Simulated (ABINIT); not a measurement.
A run of ABINIT 10.8.3 (patched build) is set up as follows.

The input run.abi:

```
# Pseudopotentials
pp_dirpath "./"
pseudos "Rh.upf, Al.upf"

# Structure
acell 5.626324053 5.626324053 5.626324053
rprim
     1.0000000000     0.0000000000     0.0000000000
     0.0000000000     1.0000000000     0.0000000000
     0.0000000000     0.0000000000     1.0000000000
ntypat 2
znucl 45 13
natom 2
typat 1 2
chkprim 0
chksymtnons 0
tolsym 1.0e-6
xred
            1/2            1/2            1/2
            0.0            0.0            0.0

# Plane-wave basis
ecut 1251.723767 eV
ecutsm 0.5

# k points
kptopt 1
ngkpt 7 7 7
nshiftk 1
shiftk 0.0 0.0 0.0

# Exchange and correlation
ixc 7

# Bands and occupations
nband 14
occopt 3
tsmear 0.00183747

# SCF cycle
nstep 80
tolvrs 1.0e-12

# Output
iomode 3
prteig 0
prtebands 0
prtwf 0
prtden 0

# Relaxation
ionmov 2
optcell 2
ntime 50
tolmxf 2.0e-5
dilatmx 1.08
```

Potentials or basis: PseudoDojo NC SR LDA v0.4.1 standard.

The run is started by

```bash
$ abinit run.abi > log 2>&1
```

(1) Estimate the band gap on the k mesh.

(2) Predict the space group after relaxing (to 0.05 Å).

(3) What does it give for the relaxed cell?

## Answers

(1) none (metal or under the smearing width).

(2) Pm-3m (No. 221).

(3) a = 2.946 Å, b = 2.946 Å, c = 2.946 Å, α = 90.00°, β = 90.00°, γ = 90.00°.

Timing: the LDA cell relaxation behind this (2 atoms in its input) took 1.7 min of wall time on one thread of Arm Neoverse V1. The host was shared, so the time is rough.
